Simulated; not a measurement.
Crystal: TePt.

```
Pt Te
1.0
     1.98157    1.14406    6.66103
    -1.98157    1.14406    6.66103
     0.00000   -2.28812    6.66103
Pt Te
2 2
Direct
  0.12967 0.12967 0.12967
  0.87033 0.87033 0.87033
  0.40200 0.40200 0.40200
  0.59800 0.59800 0.59800
```

Base run:

```yaml
Program: an electronic-structure code
Functional: PBE
Potentials_or_basis: built-in PAW
Cutoff: "420 eV (not typed: the program's choice for these potentials)"
k_mesh: 8 × 8 × 8
Occupations: fermi-dirac, width 0.05 eV
Spin: no spin polarisation
```

Its results: band gap on the k mesh none (metal or under the smearing width); pressure 5.0 GPa; largest force 0.381 eV/Å.

Question: The run is repeated on the same cell with these changes: functional from PBE to LDA. What comes out?

Answer: Band gap on the k mesh none (metal or under the smearing width); pressure -2.9 GPa; largest force 0.208 eV/Å.

LDA binds more tightly than PBE, so the same cell stands under less pressure.

Caveats: spin-orbit coupling is left out, which moves the levels of the heavy elements; the PAW data sets come from PBE, with cores solved anew for the run's functional, which leaves a small shift of forces and pressure (some runs).

Wall time of the runs with 4 atoms in the input: LDA band structure, 7 s; PBE band structure, 8.4 s. They ran on 2 threads of Intel Xeon Platinum 8488C (Sapphire Rapids). This isn't a like-for-like benchmark. The hosts were shared with other jobs. The program was a development build.
